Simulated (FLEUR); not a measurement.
# CuO (P-1) in FLEUR: further runs

The runs below take CuO through single point, with PBE.

Everything below comes from runs of FLEUR MaX-R8.1 (later development tree). Logs are shortened: lines on timing, memory, paths and dates and some standing lists are left out, and cuts for length are marked.

### 1 The crystal as given

The typed cell holds 4 atoms: a = 2.880 Å, b = 2.880 Å, c = 5.176 Å, α = 89.81°, β = 89.81°, γ = 89.22°.

The cell comes from a database or a generator and needn't be the stable form of this composition.

### 2 Single point, PBE

File inp.xml:

```xml
<?xml version="1.0" encoding="UTF-8" standalone="no"?>
<fleurInput fleurInputVersion="0.39">
   <comment>
      CuO                                                                                                 
   </comment>
   <calculationSetup>
      <cutoffs Kmax="5.0" Gmax="25.0" GmaxXC="25.0" numbands="0"/>
      <scfLoop itmax="60" minDistance="0.00001" maxIterBroyd="15" imix="Anderson" alpha="0.05" precondParam="0.0" spinf="2.0" sdNocoIR="T"/>
      <coreElectrons ctail="T" frcor="F" kcrel="0" coretail_lmax="0"/>
      <xcFunctional name="pbe" relativisticCorrections="F"/>
      <magnetism jspins="1"/>
      <soc l_soc="F" theta="0.0" phi="0.0" spav="F"/>
      <expertModes spex="0" secvar="F"/>
      <geometryOptimization l_f="F" forcealpha="1.0" forcemix="BFGS" epsdisp="0.00001" epsforce="0.00001"/>
      <ldaU l_linMix="F" mixParam="0.05" spinf="1.0"/>
   </calculationSetup>
   <cell>
      <bzIntegration valenceElectrons="50.0" mode="hist" fermiSmearingEnergy="0.00183747">
         <kPointListSelection listName="default-1"/>
         <!-- k-points included here -->
         <xi:include xmlns:xi="http://www.w3.org/2001/XInclude" href="kpts.xml"> </xi:include>
      </bzIntegration>
      <!-- symmetry operations included here -->
      <xi:include xmlns:xi="http://www.w3.org/2001/XInclude" href="sym.xml"> </xi:include>
      <bulkLattice scale="1.0">
         <bravaisMatrix>
            <row-1>    5.4414681972927115     0.0000000000000000     0.0000000000000000</row-1>
            <row-2>    0.0738368115527736     5.4410496526248124     0.0000000000000000</row-2>
            <row-3>    0.0330614885510789     0.0325881395578954     9.7818634148972290</row-3>
         </bravaisMatrix>
      </bulkLattice>
   </cell>
   <atomSpecies>
      <species name="Copper (Cu)" element="Cu" atomicNumber="29">
         <mtSphere radius="1.9" gridPoints="635" logIncrement="0.019"/>
         <atomicCutoffs lmax="10" lnonsphr="8"/>
         <electronConfig flipSpins="F">
            <coreConfig>(1s1/2) (2s1/2) (2p1/2) (2p3/2)</coreConfig>
            <valenceConfig>(3s1/2) (3p1/2) (3p3/2) (4s1/2) (3d3/2) (3d5/2)</valenceConfig>
            <stateOccupation state="(4s1/2)" spinUp="0.500000" spinDown="0.500000"/>
         </electronConfig>
         <energyParameters s="4" p="4" d="3" f="4"/>
         <lo type="SCLO" l="0" n="3" eDeriv="0"/>
         <lo type="SCLO" l="1" n="3" eDeriv="0"/>
         <lo type="SCLO" l="1" n="3" eDeriv="1"/>
         <lo type="SCLO" l="2" n="3" eDeriv="2"/>
         <lo type="SCLO" l="3" n="4" eDeriv="2"/>
      </species>
      <species name="Oxygen (O)" element="O" atomicNumber="8">
         <mtSphere radius="1.45" gridPoints="487" logIncrement="0.022"/>
         <atomicCutoffs lmax="7" lnonsphr="5"/>
         <electronConfig flipSpins="F">
            <coreConfig>(1s1/2)</coreConfig>
            <valenceConfig>(2s1/2) (2p1/2) (2p3/2)</valenceConfig>
            <stateOccupation state="(2p1/2)" spinUp="0.666667" spinDown="0.666667"/>
            <stateOccupation state="(2p3/2)" spinUp="1.333333" spinDown="1.333333"/>
         </electronConfig>
         <energyParameters s="2" p="2" d="3" f="4"/>
         <lo type="SCLO" l="0" n="2" eDeriv="2"/>
         <lo type="SCLO" l="1" n="2" eDeriv="2"/>
         <lo type="SCLO" l="2" n="3" eDeriv="2"/>
      </species>
   </atomSpecies>
   <atomGroups>
      <atomGroup species="Copper (Cu)">
         <relPos label="                   1">.0000000000 1.000/2.000 .0000000000</relPos>
         <force calculate="T" relaxXYZ="TTT"/>
      </atomGroup>
      <atomGroup species="Copper (Cu)">
         <relPos label="                   2">1.000/2.000 .0000000000 1.000/2.000</relPos>
         <force calculate="T" relaxXYZ="TTT"/>
      </atomGroup>
      <atomGroup species="Oxygen (O)">
         <relPos label="                   3">-.0015760300 .0016717800 -.2501129000</relPos>
         <relPos label="                   4">.0015760300 -.0016717800 .2501129000</relPos>
         <force calculate="T" relaxXYZ="TTT"/>
      </atomGroup>
   </atomGroups>
   <output dos="F" band="F" slice="F">
      <checks vchk="F" cdinf="F"/>
      <bandDOS minEnergy="-.5*Htr" maxEnergy="0.5*Htr" sigma="0.015" storeEVData="T"/>
      <vacuumDOS vacdos="F" integ="F" star="F" nstars="0" locx1="0.0" locy1="0.0" locx2="0.0" locy2="0.0" nstm="0" tworkf="0.0"/>
      <unfoldingBand unfoldBand="F" supercellX="1" supercellY="1" supercellZ="1"/>
      <plotting iplot="0" polar="F">
         <plot TwoD="T" vec1="  1.0  0.0  0.0" vec2="  0.0  1.0  0.0" vec3="  0.0  0.0  1.0" zero="  0.0  0.0  0.0" file="plot"/>
      </plotting>
      <chargeDensitySlicing numkpt="0" minEigenval="0.0" maxEigenval="0.0" nnne="0" pallst="F"/>
      <specialOutput eonly="F"/>
      <moessbauerParams electricFieldGradient="T" isomerShift="T" coreHyperfine="T" valenceHyperfine="T"/>
      <magneticCircularDichroism mcd="F" energyLo="-10.0" energyUp="0.0"/>
   </output>
  <!-- We include the file relax.xml here to enable relaxations (see documentation) -->
  <xi:include xmlns:xi="http://www.w3.org/2001/XInclude" href="relax.xml"> <xi:fallback/> </xi:include>
</fleurInput>
```

File crystal.txt:

```
CuO
&input cartesian=F /
2.8795009639  0.0000000000  0.0000000000
0.0390727580  2.8792794796  0.0000000000
0.0174953863  0.0172449008  5.1763391994
1.8897261246
1.0 1.0 1.0

4
29 0.0000000000  0.5000000000  0.0000000000
29 0.5000000000  0.0000000000  0.5000000000
8 0.9984239700  0.0016717800  0.7498871000
8 0.0015760300  0.9983282200  0.2501129000

&kpt div1=9 div2=9 div3=5 gamma=T /
```

Potentials or basis: all-electron, FLAPW.

Started as:

```sh
inpgen -f crystal.txt -profile precise
# inp.xml edited to the form shown
fleur_MPI
```

The program printed:

```text
Welcome to FLEUR        (www.flapw.de)
      MaX-Release 8.1          (www.max-centre.eu)

 ========== k-point set info ==========
 Selected k-point list: default-1
 k-point list type: mesh
 9 x 9 x 5
 Number of k points: 203

 ------------Calculation Setup---------------------------
 Number of MPI-tasks      :            1
 Number of PE/node        :            1
 Number of OMP-threads    :            1
 Most efficient MPI parallelization for:
           1           7          29         203
 Additional eigenvalue parallelization possible
 Number of basis functions:          764
 Approximate size of matrices (H+S) per k-point:         0.009 GB
 --------------------------------------------------------
 Iteration:     1   Distance:      48.15144214 me/bohr^3
 Iteration:     2   Distance:      36.69975030 me/bohr^3
 Iteration:     3   Distance:      15.39125163 me/bohr^3
 Iteration:     4   Distance:      12.31353574 me/bohr^3
 Iteration:     5   Distance:       7.24046315 me/bohr^3
 Iteration:     6   Distance:       5.62227836 me/bohr^3
 Iteration:     7   Distance:       1.31915639 me/bohr^3
 Iteration:     8   Distance:       0.93753084 me/bohr^3
 Iteration:     9   Distance:       1.38961836 me/bohr^3
 Iteration:    10   Distance:       0.17389439 me/bohr^3
 Iteration:    11   Distance:       0.09130985 me/bohr^3
 Iteration:    12   Distance:       0.01015258 me/bohr^3
 Iteration:    13   Distance:       0.00614441 me/bohr^3
 Iteration:    14   Distance:       0.00455343 me/bohr^3
 Iteration:    15   Distance:       0.00152320 me/bohr^3
 Iteration:    16   Distance:       0.00078755 me/bohr^3
 Iteration:    17   Distance:       0.00068909 me/bohr^3
 Iteration:    18   Distance:       0.00024857 me/bohr^3
 Iteration:    19   Distance:       0.00017776 me/bohr^3
 Iteration:    20   Distance:       0.00005186 me/bohr^3
 Iteration:    21   Distance:       0.00004013 me/bohr^3
 Iteration:    22   Distance:       0.00001633 me/bohr^3
 Iteration:    23   Distance:       0.00000636 me/bohr^3

 ********************************************************************
 Run finished successfully
 Stop message:
   all done
 ********************************************************************
```

Run time: 16 min. Hardware: 1 thread of Arm Neoverse V2, shared host; peak memory 0.23 GiB.

What came out:

| Item | Value |
| --- | --- |
| Free energy | -94165.4676 eV |
| Band gap on the k mesh | none (metal or under the smearing width) |
| Valence electrons inside the program's atomic spheres | Cu 17.07; O 4.64 (radii Cu 1.9, O 1.45 bohr) |

Core levels (eV from the Fermi level):
| atom | levels |
| --- | --- |
| 1 Cu | 1s1/2 -8847.0, 2s1/2 -1060.5, 2p1/2 -928.7, 2p3/2 -908.2 |
| 2 Cu | 1s1/2 -8847.0, 2s1/2 -1060.5, 2p1/2 -928.7, 2p3/2 -908.2 |
| 3 O | 1s1/2 -506.8 |
| 4 O | 1s1/2 -506.8 |

Caveat: the run has no spin polarisation; semilocal functionals often make such compounds metallic where correlation or magnetic order opens a gap, which also shifts bond lengths.

### 3 Single point, PBE

inp.xml, as its differences from that of step 2:

```diff
@@ -6,3 +6,3 @@
    <calculationSetup>
-      <cutoffs Kmax="5.0" Gmax="25.0" GmaxXC="25.0" numbands="0"/>
+      <cutoffs Kmax="5.16" Gmax="16.0" GmaxXC="16.0" numbands="0"/>
       <scfLoop itmax="60" minDistance="0.00001" maxIterBroyd="15" imix="Anderson" alpha="0.05" precondParam="0.0" spinf="2.0" sdNocoIR="T"/>
@@ -35,3 +35,3 @@
          <mtSphere radius="1.9" gridPoints="635" logIncrement="0.019"/>
-         <atomicCutoffs lmax="10" lnonsphr="8"/>
+         <atomicCutoffs lmax="8" lnonsphr="8"/>
          <electronConfig flipSpins="F">
@@ -50,3 +50,3 @@
          <mtSphere radius="1.45" gridPoints="487" logIncrement="0.022"/>
-         <atomicCutoffs lmax="7" lnonsphr="5"/>
+         <atomicCutoffs lmax="8" lnonsphr="8"/>
          <electronConfig flipSpins="F">
```

crystal.txt is that of step 2.

Potentials or basis: all-electron, FLAPW.

Started as:

```sh
inpgen -f crystal.txt -profile fastHighL
# inp.xml edited to the form shown
fleur_MPI
```

It took 19 min on 1 thread of Arm Neoverse V2, shared host; peak memory 0.18 GiB.

The run converged. Its results:

- Free energy: -94165.5082 eV
- Band gap on the k mesh: none (metal or under the smearing width)
- Valence electrons inside the program's atomic spheres: Cu 17.07; O 4.64 (radii Cu 1.9, O 1.45 bohr)

Levels at points of the mesh, in eV from the Fermi level:
```
           k point  band 21  band 22  band 23  band 24  band 25  band 26  band 27  band 28  band 29  band 30
(0.00, 0.00, 0.00)    -2.46    -2.42    -2.34    -2.05     0.67     0.70     1.47     6.16     7.32    13.64
```

Core levels (eV from the Fermi level):
```
atom                                                    levels
1 Cu  1s1/2 -8847.0, 2s1/2 -1060.5, 2p1/2 -928.7, 2p3/2 -908.2
2 Cu  1s1/2 -8847.0, 2s1/2 -1060.5, 2p1/2 -928.7, 2p3/2 -908.2
 3 O                                              1s1/2 -506.8
 4 O                                              1s1/2 -506.8
```

Caveat: the run has no spin polarisation; semilocal functionals often make such compounds metallic where correlation or magnetic order opens a gap, which also shifts bond lengths. With open d or f shells a metallic result of PBE can be an artefact of self-interaction; +U or a hybrid may open a gap.
